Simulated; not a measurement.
## F on an O site in SnO

All numbers below come from DFT PBE, scalar-relativistic, plane waves, PAW. (420 eV cutoff, 3×3×3 k-mesh, Gaussian smearing of 0.02 eV, collinear spin in charge 0 alone)

Host crystal, relaxed:

```
Sn O
1.0
     3.86826    0.00000    0.00000
     0.00000    3.86826    0.00000
     0.00000    0.00000    5.06624
Sn O
2 2
Direct
  0.00000 0.50000 0.22878
  0.50000 0.00000 0.77122
  0.50000 0.50000 0.00000
  0.00000 0.00000 0.00000
```

Supercell of 32 atoms, rows in host cell vectors: 0 -2 1; 0 2 1; -2 0 -1. Atoms relax at the host's cell, keeping the symmetry that the supercell leaves at the site. The cell is small, so energies carry finite-size errors of tenths of an eV. The host's Kohn–Sham gap is 0.49 eV. Atoms are taken from and returned to the elements' standard states. Charged cells are corrected for image charges with the computed static dielectric tensor (mean 18.7) and aligned with the host's potential at far atoms (alignment terms reach 0.10 eV; the program doubts the alignment in some charges, where it is up to 0.10 eV). No band-filling term is added, and the Fermi level counts from the host's valence band top.

Starting moments were lost in some runs.

Defect: F on an O site at (0.500, 0.500, 0.000) of the host cell.

What is the formation energy of the neutral defect?

0.14 eV.

Does the neutral defect carry a moment, and how do its surroundings relax?

It adds no moment. The nearest neighbours before are 4 Sn at 2.25 Å; after relaxation the atoms near the site are 4 Sn at 2.42 Å, 4 O at 2.70 Å; the largest move is 0.16 Å.

Charges +1, 0, -1 were computed. Which is stable where in the gap?

Among the charges computed the stable one is +1 at the valence band top and stays so across the gap. In charge 0, -1 the extra carrier would gain by moving to a band edge of the host, so it isn't bound in the gap. In charge 0, -1 the cell has partly filled bands: a level of the defect may be part filled, the carrier may sit in the host's bands, or levels may cross between the k points, so transitions that involve it are doubtful. Levels between neighbouring charges: (+1/0) 0.80 eV, (0/-1) 1.10 eV.

Timing: 7 of the runs behind this (inputs of 2 to 32 atoms) took 3.8 s to 7.4 min of wall time each (median 39 s), on 1 to 4 threads of Arm Neoverse V1 or Intel Xeon at 2.5 GHz (Skylake/Cascade Lake), where recorded. For example: PBE single point, 25 s on 4 threads; PBE relaxation (3 runs), 2.1 to 7.4 min each on 4 threads. Launch command of the longest: `dft run input.yaml --threads 4 --pin off --max-ram 10240MiB --backend cpu --events-out ev --progress --plain --runs-dir out`. The times give a sense of scale, and aren't a controlled comparison. Some machines were shared, so the times are rough. The program was a development build.
